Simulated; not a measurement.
A relaxation computed with an electronic-structure code, from input to last step.

```yaml
crystal:
  lattice:
    - [4.1009158349, 0.0, 0.0]
    - [0.0, 4.1009158349, 0.0]
    - [0.5444442878, 0.0, 6.8055535978]
  atoms:
    - { symbol: Sr, position: [0.0, 0.0, 0.0] }
    - { symbol: Sr, position: [0.5, 0.5, 0.5] }
    - { symbol: C, position: [-0.0118870805, 0.0, 0.4088226092] }
    - { symbol: C, position: [0.5118870805, 0.5, 0.0911773908] }
    - { symbol: C, position: [0.4881129195, 0.5, 0.9088226092] }
    - { symbol: C, position: [0.0118870805, 0.0, 0.5911773908] }
basis:
  ecutwfc: 500
kpoints:
  mp_grid: { grid: [8, 8, 4] }
hamiltonian:
  xc: r2scan
scf:
  occupations: { method: gaussian, width: 0.02 }
output:
  forces: true
  stress: true
  eigenvalues: true
relax:
  adjacent_minimum: "off"
  f_tol: 0.008
  max_steps: 40
```

```bash
dft run input.yaml --threads 1 --pin off --max-ram 2560MiB --backend cpu --events-out ev --progress --plain --runs-dir out
```

Level of theory: DFT r2SCAN, scalar-relativistic, plane waves, PAW.

Of 5 frames 4 are shown, positions in Å and forces in eV/Å; the SCF threshold varies from step to step. The mark taken_back stands on steps that the optimiser undid.

```xyz
6
Lattice="4.1009 0.0000 0.0000 0.0000 4.1009 0.0000 0.5444 0.0000 6.8056" Properties=species:S:1:pos:R:3:forces:R:3 pbc="T T T" step=1 free_energy_over_end_meV_per_atom=0.38
Sr    0.0000    0.0000    0.0000    0.0000    0.0000    0.0000
Sr    2.3227    2.0505    3.4028    0.0000    0.0000    0.0000
C     0.1738    0.0000    2.7823    0.0015    0.0000    0.2809
C     2.1488    2.0505    0.6205   -0.0015    0.0000   -0.2809
C     2.4965    2.0505    6.1850    0.0015    0.0000    0.2809
C     0.3706    0.0000    4.0233   -0.0015    0.0000   -0.2809
6
Lattice="4.1009 0.0000 0.0000 0.0000 4.1009 0.0000 0.5444 0.0000 6.8056" Properties=species:S:1:pos:R:3:forces:R:3 pbc="T T T" step=2 free_energy_over_end_meV_per_atom=0.74 taken_back
Sr    0.0000    0.0000    0.0000    0.0000    0.0000    0.0000
Sr    2.3227    2.0505    3.4028    0.0000    0.0000    0.0000
C     0.1347    0.0000    2.7900    0.1271    0.0000    0.2347
C     2.1879    2.0505    0.6128   -0.1271    0.0000   -0.2347
C     2.4574    2.0505    6.1928    0.1271    0.0000    0.2347
C     0.4097    0.0000    4.0156   -0.1271    0.0000   -0.2347
6
Lattice="4.1009 0.0000 0.0000 0.0000 4.1009 0.0000 0.5444 0.0000 6.8056" Properties=species:S:1:pos:R:3:forces:R:3 pbc="T T T" step=3 free_energy_over_end_meV_per_atom=0.07
Sr    0.0000    0.0000    0.0000    0.0000    0.0000    0.0000
Sr    2.3227    2.0505    3.4028    0.0000    0.0000    0.0000
C     0.1597    0.0000    2.7853    0.0330    0.0000    0.1818
C     2.1630    2.0505    0.6175   -0.0330    0.0000   -0.1818
C     2.4823    2.0505    6.1881    0.0330    0.0000    0.1818
C     0.3848    0.0000    4.0202   -0.0330    0.0000   -0.1818
6
Lattice="4.1009 0.0000 0.0000 0.0000 4.1009 0.0000 0.5444 0.0000 6.8056" Properties=species:S:1:pos:R:3:forces:R:3 pbc="T T T" step=5 free_energy_over_end_meV_per_atom=0.00
Sr    0.0000    0.0000    0.0000    0.0000    0.0000    0.0000
Sr    2.3227    2.0505    3.4028    0.0000    0.0000    0.0000
C     0.1596    0.0000    2.7865   -0.0002    0.0000   -0.0020
C     2.1631    2.0505    0.6162    0.0002    0.0000    0.0020
C     2.4823    2.0505    6.1893   -0.0002    0.0000   -0.0020
C     0.3849    0.0000    4.0190    0.0002    0.0000    0.0020
```

Time: 2.2 min on 1 thread of Arm Neoverse V2 (shared host), peak memory 0.67 GiB.